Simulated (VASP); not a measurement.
Write the native input for VASP 6.6.1 that does the following.

- Task: single point
- Functional: PBEsol
- Potentials or basis: VASP PAW PBE potentials, release 64 (Al, As)
- Cutoff: 520 eV
- k mesh: 16 × 16 × 16
- Occupations: gaussian, width 0.15 eV
- Spin: no spin polarisation
- Dipole correction: no
- Further INCAR settings: ALGO = Normal; EDIFF = 1e-06; NBANDS = 11

The structure of AlAs lies in POSCAR:

```
AlAs
1.0
    0.0000000000      2.6484560000      2.6484560000
    2.6484560000      0.0000000000      2.6484560000
    2.6484560000      2.6484560000      0.0000000000
Al As
1 1
Direct
    0.5000000000      0.5000000000      0.5000000000
    0.0000000000      0.0000000000      0.0000000000
```

Measurements of this composition are mostly on another form, of space group No. 216.

These files were run (other wordings do the same):

INCAR

```
PREC = Accurate ; ENCUT = 520
EDIFF = 1E-6 ; ISMEAR = 0
SIGMA = 0.15 ; LREAL = F
LASPH = T ; NELM = 100
ALGO = Normal ; ISIF = 2
LWAVE = F ; LCHARG = F
GGA = PS ; NBANDS = 11
```

KPOINTS

```
regular mesh
0
Gamma
  16 16 16
```

Potentials or basis: VASP PAW PBE potentials, release 64 (Al, As).

Command:

```sh
$ cat potpaw_PBE.64/Al/POTCAR potpaw_PBE.64/As/POTCAR > POTCAR
$ mpirun -np 1 vasp_std > vasp.out
```

It gave:

* Pressure: -2.1 GPa
* Band gap on the k mesh: none (metal or under the smearing width)

Caveat: the PAW data sets were made with another functional, which shifts forces and pressure a little.

Run time: 28 s on 1 thread of Intel(R) Xeon(R) Platinum 8488C (Sapphire Rapids), on a shared host, peak memory 0.19 GiB.
